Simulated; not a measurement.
Spin spirals in CoMo (P-6m2)

```
Co Mo
1.0
     2.69493    0.00000    0.00000
    -1.34746    2.33388    0.00000
     0.00000    0.00000    4.18362
Co Mo
1 1
Direct
  0.66667 0.33333 0.50000
  0.33333 0.66667 0.00000
```

Geometry: a structure from the Materials Project; nothing is relaxed.

Functional, mesh and filling: PBE, 18×18×7 k mesh, Fermi–Dirac smearing of 0.05 eV. PAW means the program on its default frozen-core files. Site moments are integrated in spheres about the atoms. Start moments (μB): Co1 0.5.

Flat spirals without spin–orbit coupling: moments start in the xy plane and turn about z by q·R from cell to cell, and their directions inside a cell are free. q runs from Γ to K = (0.333, 0.333, 0.000) in reciprocal cell vectors. Energies count from each method's run at q = 0. Each q is a vector of the k mesh, and the mesh is shifted by q/2 where needed, so that both spin components are sampled on the same points as at q = 0. In the program a GGA is taken by the program's default for non-collinear spins.

```csv
fraction of Γ–K,q (1/Å),ΔF PAW (meV/cell),"largest moment, PAW (μB)"
0.000,0.000,0.0,0.53
0.167,0.259,+1.4,0.53
0.333,0.518,?,0.49
0.500,0.777,?,0.39
0.667,1.036,+8.4,0.01
0.833,1.295,+8.4,0.00
1.000,1.554,+8.4,0.00
```

Problem. Fill in "ΔF PAW (meV/cell)" for the row "0.500".

Solution. +6.6.

Problem. What belongs in the row "0.333", column "ΔF PAW (meV/cell)"?

Solution. +4.5.

q = 0 is the lowest point, but the next lies within 2.0 meV per cell, which this mesh may not resolve.

The runs typed with the search for lower states off end where their start leads. The magnetic state is the one that this cell and start allow. It needn't be the compound's measured order, which may need a larger cell or be absent. Left out because it didn't converge or finish: LAPW, spiral at 0.333 of the way from Γ to K.

Time and hardware: 7 timed runs behind this (inputs of 2 atoms) took 62 s to 10 min of wall time each (median 6.6 min), on 2 threads of Arm Neoverse V1. Launch command: `dft run input.yaml --threads 2 --pin off --max-ram 5120MiB --backend cpu --events-out ev --progress --plain --runs-dir out`. The hosts were shared, and the program was a development build.
